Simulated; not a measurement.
**What DFT gives for K$_{4}$ZnP$_{2}$**

```
Zn P K
1.0
     5.74312    0.00000    0.00000
    -2.87156    4.97369    0.00000
     0.00000   -3.31579    8.82187
Zn P K
1 2 4
Direct
  0.00000 0.00000 0.00000
  0.08450 0.16900 0.25350
  0.91550 0.83100 0.74650
  0.38940 0.77880 0.16820
  0.61060 0.22120 0.83180
  0.20860 0.41720 0.62580
  0.79140 0.58280 0.37420
```

Single point with PBE, no spin polarisation. Cutoff 420 eV, PAW datasets, 7×7×7 Γ-centred k mesh, fermi-dirac filling (width 0.1 eV).

Question: What is the band gap?

Answer: The gap is 0.86 eV, indirect (the least direct gap found is 0.94 eV). A semilocal functional usually gives too small a gap.

Question: What does the stress say?

Answer: The pressure is -0.5 GPa (compression positive), so with the atoms held at these fractions the cell is close to zero pressure.

Question: Is it stable against the elements?

Answer: -0.42 eV an atom against the elements' usual phases (free molecules for gases, crystals otherwise, with no correction for O₂ or N₂), so it is bound against them; other compounds may still compete. Relaxing would lower it.

Question: Which orbitals make up the band edges?

Answer: Within 0.7 eV of the edges, the states project mainly on P p (87 %) below the gap and on K s (56 %), P s (18 %) and P p (16 %) above it.

Question: Which atom feels the largest force, and which way?

Answer: The largest is on K4 (and as large on other atoms): 0.06 eV/Å, components (0.00, 0.00, -0.06). It makes 103° with the line to a nearest neighbour, P2 at 3.40 Å.

Question: Give the Bader charges.

Answer: Bader charges in e: K +0.74, Zn +0.08, P -1.51. In the mean K gives up most and P takes most.

Origin: a database entry at a rescaled volume.

Run time: the run behind this (7 atoms in its input) took 61 s (wall time) on one thread (processor not recorded). The program was a development build.
